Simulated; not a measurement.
# BaO: a line through an energy map

Aim: follow the energy of BaO (P6_3/mmc, No. 194; 4 atoms in the cell) along one coordinate, lattice constant c, with the other held at lattice constant a (and b) = 3.991 Å.

Program: an electronic-structure code. Level of theory: DFT PBE, scalar-relativistic, plane waves, PAW. These are calculated values, not measurements.

### Step 1. The structure to begin with

The structure is hexagonal, space group P6_3/mmc (No. 194). Conventional cell: a = 3.813 Å, b = 3.813 Å, c = 6.643 Å, α = 90.00°, β = 90.00°, γ = 120.00°. Ba (site symmetry -6m2) has 6 O at 2.76 Å as nearest neighbours. O (site symmetry -3m) has 6 Ba at 2.76 Å as nearest neighbours.

As a file:

```cif
data_structure
_symmetry_space_group_name_H-M 'P 1'
_symmetry_Int_Tables_number 1
_cell_length_a 3.8127
_cell_length_b 3.8127
_cell_length_c 6.6433
_cell_angle_alpha 90.000
_cell_angle_beta 90.000
_cell_angle_gamma 120.000
_cell_volume 83.63
loop_
_atom_site_label
_atom_site_type_symbol
_atom_site_fract_x
_atom_site_fract_y
_atom_site_fract_z
_atom_site_occupancy
Ba1 Ba 0.33333 0.66667 0.25000 1
Ba2 Ba 0.66667 0.33333 0.75000 1
O1 O 0.00000 0.00000 0.50000 1
O2 O 0.00000 0.00000 0.00000 1
```

It goes back to a database entry, which need not be the stable form.

It is the result of an earlier relaxation at this level (volume 20.91 Å³/atom; gap on the mesh: 2.56 eV).

### Step 2. Plan of the line

The energy is mapped over the lattice constants a and c of the conventional cell.

- lattice constant a (and b): 7 values from 3.546 to 4.080 Å
- lattice constant c: 7 values from 5.846 to 7.440 Å

Nothing else is relaxed (symmetry fixes all fractional coordinates). Energies count from the relaxed crystal. Points are written as (first, second).

### Step 3. Point (3.991 Å, 5.846 Å)

input.yaml

```yaml
crystal:
  lattice:
    - [3.9907, 0.0, 0.0]
    - [-1.99535, 3.4560475789, 0.0]
    - [0.0, 0.0, 5.8461]
  atoms:
    - { symbol: Ba, position: [0.3333333333, 0.6666666667, 0.25] }
    - { symbol: Ba, position: [0.6666666667, 0.3333333333, 0.75] }
    - { symbol: O, position: [0.0, 0.0, 0.5] }
    - { symbol: O, position: [0.0, 0.0, 0.0] }
basis:
  ecutwfc: 520.0
kpoints:
  mp_grid: { grid: [9, 9, 4] }
hamiltonian:
  xc: pbe
scf:
  occupations: { method: gaussian, width: 0.05 }
output:
  forces: true
  stress: true
  eigenvalues: true
```

The run is started by

```sh
dft run input.yaml --threads 1 --pin off --max-ram 2048MiB --backend cpu --events-out ev --progress --plain --runs-dir out
```

What it wrote, shortened:

```text
Warning: RAYON_NUM_THREADS=1 ignored (pool sized by the plan → 1); use --threads N
[...]
Pseudopotentials: kind: paw
Pseudopotential: Ba, paw, valence charge 10, recommended cutoff 420 eV (normal), Ba.paw
Pseudopotential: O, paw, valence charge 6, recommended cutoff 420 eV (normal), O.paw
Functional definition: PBE
[...]
Crystal: 4 atoms, lattice volume = 80.630 Å³
Basis set: ecut = 520 eV, 2151 PW (Γ), exchange–correlation on 60×60×90 points (8 copies of the dense FFT grid, shifted against one another)
Bands: 20, of which v1, the nominal top of the filled ones, is band 16 counted from 1 (15 counted from 0)
Symmetry: 24 space group operations
Space group: P63/mmc (ITA 194), of the structure as read, at distance tolerance 4.3e-5 Å
k-points: 36 of 324
[...]
SCF iter   1: F=—  HF=-13038.386972 eV  |F-HF|=—  |Δ(HF+E_count)|=         —  Δρ=3.76e-3  dr2=1.20e-2  ethr=1.77e-3  ⟨swp⟩=6.7  Hψ=4304  notcnv=0
[...]
SCF iter   6: F=-13038.386680 eV  HF=-13038.386680 eV  |F-HF|=2.43e-8  |Δ(HF+E_count)|=   2.51e-6  Δρ=9.53e-6  dr2=7.67e-8  ethr=3.13e-10  ⟨swp⟩=4.1  Hψ=3928  notcnv=0
[...]
SCF converged after 6 iterations
Free energy (F): -13038.386680 eV
[...]
E sigma→0 (E₀):  -13038.386680 eV
Fermi energy:    10.852520 eV
[...]
--- Forces (eV/Å), atoms counted from 1 ---
  atom   1  Ba    -0.00000000    -0.00000000     0.00000000
  atom   2  Ba    -0.00000000     0.00000000    -0.00000000
  atom   3  O      0.00000000     0.00000000     0.00000000
  atom   4  O      0.00000000    -0.00000000     0.00000000
[...]
--- Stress (GPa, compression-positive) ---
       -3.953051       0.000000      -0.000000
       -0.000000      -3.953051       0.000000
       -0.000000       0.000000      16.000597
  P = ⅓ Tr σ = 2.6982 GPa (26.982 kbar)
--- Band table (eV; the first three rows and the last of 36) ---
  k-point 0: bands = ["-16.6060", "-16.1777", "-6.3284", "-5.7486", "-1.4796", "-1.3120", "-1.3120", "-1.0500", "-1.0500", "-0.8391", "7.0197", "8.0263", "8.0263", "8.2564", "8.2564", "9.9738", "12.2900", "12.7583", "14.5204", "14.5204"]
[...]
```

Run time: 5.4 s. Hardware: 1 thread of Arm Neoverse V1, shared host; peak memory 0.36 GiB.

That is 157 meV/atom from the zero.

### Step 4. Grid point (3.991 Å, 6.112 Å)

Edit input.yaml of step 3 so:

```diff
@@ -4,3 +4,3 @@
     - [-1.99535, 3.4560475789, 0.0]
-    - [0.0, 0.0, 5.8461]
+    - [0.0, 0.0, 6.1118]
   atoms:
```

The run is started by

```sh
dft run input.yaml --threads 1 --pin off --max-ram 2048MiB --backend cpu --events-out ev --progress --plain --runs-dir out
```

What it wrote, shortened:

```text
Warning: RAYON_NUM_THREADS=1 ignored (pool sized by the plan → 1); use --threads N
[...]
Pseudopotentials: kind: paw
Pseudopotential: Ba, paw, valence charge 10, recommended cutoff 420 eV (normal), Ba.paw
Pseudopotential: O, paw, valence charge 6, recommended cutoff 420 eV (normal), O.paw
Functional definition: PBE
[...]
Crystal: 4 atoms, lattice volume = 84.294 Å³
Basis set: ecut = 520 eV, 2273 PW (Γ), exchange–correlation on 60×60×96 points (8 copies of the dense FFT grid, shifted against one another)
Bands: 20, of which v1, the nominal top of the filled ones, is band 16 counted from 1 (15 counted from 0)
Symmetry: 24 space group operations
Space group: P63/mmc (ITA 194), of the structure as read, at distance tolerance 4.4e-5 Å
k-points: 36 of 324
[...]
SCF iter   1: F=—  HF=-13038.676039 eV  |F-HF|=—  |Δ(HF+E_count)|=         —  Δρ=3.15e-3  dr2=7.94e-3  ethr=1.77e-3  ⟨swp⟩=6.8  Hψ=4356  notcnv=0
[...]
SCF iter   6: F=-13038.676304 eV  HF=-13038.676304 eV  |F-HF|=5.02e-9  |Δ(HF+E_count)|=   2.05e-6  Δρ=8.62e-6  dr2=6.73e-8  ethr=3.13e-10  ⟨swp⟩=7.3  Hψ=3764  notcnv=0
[...]
SCF converged after 6 iterations
Free energy (F): -13038.676304 eV
[...]
E sigma→0 (E₀):  -13038.676304 eV
Fermi energy:    10.223390 eV
[...]
--- Forces (eV/Å), atoms counted from 1 ---
  atom   1  Ba    -0.00000000     0.00000000     0.00000000
  atom   2  Ba    -0.00000000    -0.00000000     0.00000000
  atom   3  O      0.00000000    -0.00000000     0.00000000
  atom   4  O      0.00000000    -0.00000000     0.00000000
[...]
--- Stress (GPa, compression-positive) ---
       -5.161581       0.000000       0.000000
        0.000000      -5.161581       0.000000
        0.000000       0.000000       9.446896
  P = ⅓ Tr σ = -0.2921 GPa (-2.921 kbar)
--- Band table (eV; the first three rows and the last of 36) ---
  k-point 0: bands = ["-17.1736", "-16.8542", "-6.8224", "-6.2613", "-2.0145", "-1.8891", "-1.8891", "-1.7003", "-1.7003", "-1.5785", "6.6166", "7.6042", "7.6042", "7.7893", "7.7893", "9.2011", "11.6450", "12.3345", "13.9802", "13.9802"]
[...]
```

It took 5.4 s on 1 thread of Arm Neoverse V1, shared host; peak memory 0.37 GiB.

Energy on the map's scale: 84 meV/atom.

### Step 5. Grid point (3.991 Å, 6.378 Å)

Edit input.yaml of step 4 so:

```diff
@@ -4,3 +4,3 @@
     - [-1.99535, 3.4560475789, 0.0]
-    - [0.0, 0.0, 6.1118]
+    - [0.0, 0.0, 6.3775]
   atoms:
```

The run is started by

```sh
dft run input.yaml --threads 1 --pin off --max-ram 2048MiB --backend cpu --events-out ev --progress --plain --runs-dir out
```

What it wrote, shortened:

```text
Warning: RAYON_NUM_THREADS=1 ignored (pool sized by the plan → 1); use --threads N
[...]
Pseudopotentials: kind: paw
Pseudopotential: Ba, paw, valence charge 10, recommended cutoff 420 eV (normal), Ba.paw
Pseudopotential: O, paw, valence charge 6, recommended cutoff 420 eV (normal), O.paw
Functional definition: PBE
[...]
Crystal: 4 atoms, lattice volume = 87.959 Å³
Basis set: ecut = 520 eV, 2333 PW (Γ), exchange–correlation on 60×60×96 points (8 copies of the dense FFT grid, shifted against one another)
Bands: 20, of which v1, the nominal top of the filled ones, is band 16 counted from 1 (15 counted from 0)
Symmetry: 24 space group operations
Space group: P63/mmc (ITA 194), of the structure as read, at distance tolerance 4.4e-5 Å
k-points: 36 of 324
[...]
SCF iter   1: F=—  HF=-13038.823197 eV  |F-HF|=—  |Δ(HF+E_count)|=         —  Δρ=2.77e-3  dr2=5.47e-3  ethr=1.77e-3  ⟨swp⟩=6.7  Hψ=4235  notcnv=0
[...]
SCF iter   6: F=-13038.823741 eV  HF=-13038.823741 eV  |F-HF|=8.31e-9  |Δ(HF+E_count)|=   1.51e-6  Δρ=9.00e-6  dr2=7.55e-8  ethr=3.13e-10  ⟨swp⟩=6.7  Hψ=3631  notcnv=0
[...]
SCF converged after 6 iterations
Free energy (F): -13038.823741 eV
[...]
E sigma→0 (E₀):  -13038.823741 eV
Fermi energy:    9.653430 eV
[...]
--- Forces (eV/Å), atoms counted from 1 ---
  atom   1  Ba     0.00000000     0.00000000     0.00000000
  atom   2  Ba     0.00000000    -0.00000000     0.00000000
  atom   3  O     -0.00000000     0.00000000     0.00000000
  atom   4  O     -0.00000000     0.00000000    -0.00000000
[...]
--- Stress (GPa, compression-positive) ---
       -5.964130       0.000000       0.000000
        0.000000      -5.964130       0.000000
        0.000000       0.000000       3.544081
  P = ⅓ Tr σ = -2.7947 GPa (-27.947 kbar)
--- Band table (eV; the first three rows and the last of 36) ---
  k-point 0: bands = ["-17.7285", "-17.4925", "-7.2555", "-6.7243", "-2.5272", "-2.4544", "-2.4544", "-2.3196", "-2.3196", "-2.2679", "6.2406", "7.2319", "7.2319", "7.3840", "7.3840", "8.5294", "11.0471", "11.9038", "13.0444", "13.4020"]
[...]
```

Run time: 5.5 s. Hardware: 1 thread of Arm Neoverse V1, shared host; peak memory 0.37 GiB.

Energy on the map's scale: 47 meV/atom.

### Step 6. Point (3.991 Å, 6.643 Å)

Edit input.yaml of step 5 so:

```diff
@@ -4,3 +4,3 @@
     - [-1.99535, 3.4560475789, 0.0]
-    - [0.0, 0.0, 6.3775]
+    - [0.0, 0.0, 6.643255392]
   atoms:
```

The run is started by

```sh
dft run input.yaml --threads 1 --pin off --max-ram 2048MiB --backend cpu --events-out ev --progress --plain --runs-dir out
```

What it wrote, shortened:

```text
Warning: RAYON_NUM_THREADS=1 ignored (pool sized by the plan → 1); use --threads N
[...]
Pseudopotentials: kind: paw
Pseudopotential: Ba, paw, valence charge 10, recommended cutoff 420 eV (normal), Ba.paw
Pseudopotential: O, paw, valence charge 6, recommended cutoff 420 eV (normal), O.paw
Functional definition: PBE
[...]
Crystal: 4 atoms, lattice volume = 91.624 Å³
Basis set: ecut = 520 eV, 2491 PW (Γ), exchange–correlation on 60×60×100 points (8 copies of the dense FFT grid, shifted against one another)
Bands: 20, of which v1, the nominal top of the filled ones, is band 16 counted from 1 (15 counted from 0)
Symmetry: 24 space group operations
Space group: P63/mmc (ITA 194), of the structure as read, at distance tolerance 4.5e-5 Å
k-points: 36 of 324
[...]
SCF iter   1: F=—  HF=-13038.841943 eV  |F-HF|=—  |Δ(HF+E_count)|=         —  Δρ=2.51e-3  dr2=4.18e-3  ethr=1.77e-3  ⟨swp⟩=6.7  Hψ=4185  notcnv=0
[...]
SCF iter   6: F=-13038.842532 eV  HF=-13038.842532 eV  |F-HF|=5.00e-8  |Δ(HF+E_count)|=   2.70e-6  Δρ=5.44e-6  dr2=3.28e-8  ethr=3.13e-10  ⟨swp⟩=4.8  Hψ=4067  notcnv=0
[...]
SCF converged after 6 iterations
Free energy (F): -13038.842532 eV
[...]
E sigma→0 (E₀):  -13038.842532 eV
Fermi energy:    9.131574 eV
[...]
--- Forces (eV/Å), atoms counted from 1 ---
  atom   1  Ba     0.00000000    -0.00000000    -0.00000000
  atom   2  Ba     0.00000000     0.00000000     0.00000000
  atom   3  O      0.00000000    -0.00000000     0.00000000
  atom   4  O      0.00000000    -0.00000000    -0.00000000
[...]
--- Stress (GPa, compression-positive) ---
       -6.405038       0.000000      -0.000000
        0.000000      -6.405038      -0.000000
       -0.000000      -0.000000      -1.815334
  P = ⅓ Tr σ = -4.8751 GPa (-48.751 kbar)
--- Band table (eV; the first three rows and the last of 36) ---
  k-point 0: bands = ["-18.2722", "-18.0993", "-7.6361", "-7.1404", "-3.0253", "-3.0086", "-3.0086", "-2.9133", "-2.9131", "-2.9131", "5.8895", "6.9036", "6.9036", "7.0317", "7.0317", "7.9415", "10.4797", "11.4622", "12.2031", "12.8498"]
[...]
```

Wall time 6 s (1 thread of Arm Neoverse V1, shared host); peak memory 0.38 GiB.

That is 43 meV/atom from the zero.

### Step 7. Grid point (3.991 Å, 7.440 Å)

Edit input.yaml of step 6 so:

```diff
@@ -4,3 +4,3 @@
     - [-1.99535, 3.4560475789, 0.0]
-    - [0.0, 0.0, 6.643255392]
+    - [0.0, 0.0, 7.4404]
   atoms:
```

The run is started by

```sh
dft run input.yaml --threads 1 --pin off --max-ram 2048MiB --backend cpu --events-out ev --progress --plain --runs-dir out
```

What it wrote, shortened:

```text
Warning: RAYON_NUM_THREADS=1 ignored (pool sized by the plan → 1); use --threads N
[...]
Pseudopotentials: kind: paw
Pseudopotential: Ba, paw, valence charge 10, recommended cutoff 420 eV (normal), Ba.paw
Pseudopotential: O, paw, valence charge 6, recommended cutoff 420 eV (normal), O.paw
Functional definition: PBE
[...]
Crystal: 4 atoms, lattice volume = 102.618 Å³
Basis set: ecut = 520 eV, 2769 PW (Γ), exchange–correlation on 60×60×120 points (8 copies of the dense FFT grid, shifted against one another)
Bands: 20, of which v1, the nominal top of the filled ones, is band 16 counted from 1 (15 counted from 0)
Symmetry: 24 space group operations
Space group: P63/mmc (ITA 194), of the structure as read, at distance tolerance 4.7e-5 Å
k-points: 36 of 324
[...]
SCF iter   1: F=—  HF=-13038.238794 eV  |F-HF|=—  |Δ(HF+E_count)|=         —  Δρ=2.13e-3  dr2=3.44e-3  ethr=1.77e-3  ⟨swp⟩=7.1  Hψ=4040  notcnv=0
[...]
SCF iter   6: F=-13038.240427 eV  HF=-13038.240427 eV  |F-HF|=9.60e-9  |Δ(HF+E_count)|=   1.59e-6  Δρ=7.80e-6  dr2=9.10e-8  ethr=3.13e-10  ⟨swp⟩=4.8  Hψ=4059  notcnv=0
[...]
SCF converged after 6 iterations
Free energy (F): -13038.240427 eV
[...]
E sigma→0 (E₀):  -13038.240427 eV
Fermi energy:    7.686342 eV
[...]
--- Forces (eV/Å), atoms counted from 1 ---
  atom   1  Ba     0.00000000     0.00000000     0.00000000
  atom   2  Ba     0.00000000    -0.00000000     0.00000000
  atom   3  O      0.00000000     0.00000000     0.00000000
  atom   4  O      0.00000000     0.00000000    -0.00000000
[...]
--- Stress (GPa, compression-positive) ---
       -6.025027      -0.000000       0.000000
        0.000000      -6.025027       0.000000
        0.000000       0.000000     -15.053834
  P = ⅓ Tr σ = -9.0346 GPa (-90.346 kbar)
--- Band table (eV; the first three rows and the last of 36) ---
  k-point 0: bands = ["-19.8385", "-19.7737", "-8.5291", "-8.1420", "-4.6349", "-4.6031", "-4.6031", "-4.5707", "-4.5707", "-4.4681", "4.9637", "6.1347", "6.1347", "6.2250", "6.2250", "6.5564", "8.8163", "10.0578", "10.3815", "11.3029"]
[...]
```

Wall time 6.8 s (1 thread of Arm Neoverse V1, shared host); peak memory 0.39 GiB.

On the map this point reads 193 meV/atom.

### Step 8. Results

```
lattice constant c (Å)  step  energy (meV/atom)  slope (meV/atom per Å)  pressure (GPa)  band gap on the k-mesh (eV)
                 5.846     3                157                    −344             2.7                         1.76
                 6.112     4                 84                    −203            −0.3                         2.05
                 6.378     5                 47                     −76            −2.8                         2.25
                 6.643     6                 43                      39            −4.9                         2.38
                 6.909     –                 67                     144            −6.6                         2.45
                 7.175     –                118                     239            −8.0                         2.41
                 7.440     7                193                     324            −9.0                         2.26
```

Energies count from the relaxed crystal. Rows without a step come from runs not printed here or follow by symmetry. Slopes come from the forces and the stress, not from differences of energies.

The lowest point of the line is at 6.643 Å, 43 meV/atom from the zero. A fit to energies and slopes at the lowest point and its two neighbours puts the minimum at 6.5502 Å, with a curvature of about 430 meV/atom per Å². The highest point, at 7.440 Å, lies 151 meV/atom above the lowest. This is one cut through a surface in two coordinates; the map's lowest point lies off it. These runs have no spin-orbit coupling; with Ba it would split and shift bands.
